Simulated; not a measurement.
**Does relaxation matter for the field gradients of KAlH₄?**

Start: a computed structure from the Materials Project (it need not be an observed phase), taken as it stands.

```cif
data_KAlH4
_symmetry_space_group_name_H-M 'Pnma'
_symmetry_Int_Tables_number 62
_cell_length_a 8.7681
_cell_length_b 5.7201
_cell_length_c 7.2713
_cell_angle_alpha 90.000
_cell_angle_beta 90.000
_cell_angle_gamma 90.000
loop_
_atom_site_label
_atom_site_type_symbol
_atom_site_symmetry_multiplicity
_atom_site_Wyckoff_symbol
_atom_site_fract_x
_atom_site_fract_y
_atom_site_fract_z
K K 4 c 0.8235 0.7500 0.8346
Al Al 4 c 0.5688 0.2500 0.8206
H9 H 8 d 0.9221 0.9794 0.1892
H17 H 4 c 0.7159 0.2500 0.9557
H21 H 4 c 0.0900 0.7500 0.4340
```

One atom of each set is listed.

The numbers come from a DFT calculation (PBE, plane waves and PAW, scalar-relativistic, 420 eV cutoff, Γ-centred 3×5×4 k-points, Fermi–Dirac smearing 0.02 eV).

The largest force at the start is 0.13 eV/Å. Relaxing the ions at fixed cell moves them by 0.021 Å at most (atom 14, H) and 0.016 Å rms. End positions:

K (0.8242, 0.7500, 0.8352)
Al (0.5703, 0.2500, 0.8206)
H9 (0.9201, 0.9799, 0.1876)
H17 (0.7178, 0.2500, 0.9570)
H21 (0.0900, 0.7500, 0.4333)

| site | moved (Å) | first shell before | first shell after | V_zz before (10²¹ V/m²) | η before |
| --- | --- | --- | --- | --- | --- |
| K | 0.007 | 10 H at 2.65–3.14 Å | 10 H at 2.66–3.14 Å | -0.62 | 0.56 |
| Al | 0.013 | 4 H at 1.62 Å | 4 H at 1.63 Å | -0.35 | 0.48 |
| H9 | 0.021 | 1 Al at 1.62 Å | 1 Al at 1.63 Å | 0.89 | 0.04 |
| H17 | 0.019 | 1 Al at 1.62 Å | 1 Al at 1.63 Å | 0.90 | 0.03 |
| H21 | 0.005 | 1 Al at 1.62 Å | 1 Al at 1.63 Å | 1.02 | 0.00 |

**Question.** What are V_zz and η after the relaxation?

**Answer.** 

```
site  V_zz after  η after  change of V_zz
   K       -0.60     0.64           +0.02
  Al       -0.38     0.66           -0.03
  H9        0.85     0.04           -0.04
 H17        0.87     0.03           -0.03
 H21        0.99     0.00           -0.03
```

The largest change of V_zz is on H9, from 0.89 to 0.85. In per cent, |V_zz| changes by -4 on K, -4 to -3 on H (all sites that start above 0.5). Where |V_zz| stays above 0.1, η moves most on Al, from 0.48 to 0.66.

Run times: of two timed runs behind this (inputs of 24 atoms), the shorter took 10 s of wall time and the longer 28 s, on 1 to 4 threads of Arm Neoverse V2 or Intel Xeon Platinum 8488C (Sapphire Rapids). Launch command of the longer: `dft run input.yaml --threads 1 --pin off --max-ram 2560MiB --backend cpu --events-out ev --progress --plain --runs-dir out`. The hosts were shared, so the times are rough. The program was a development build.
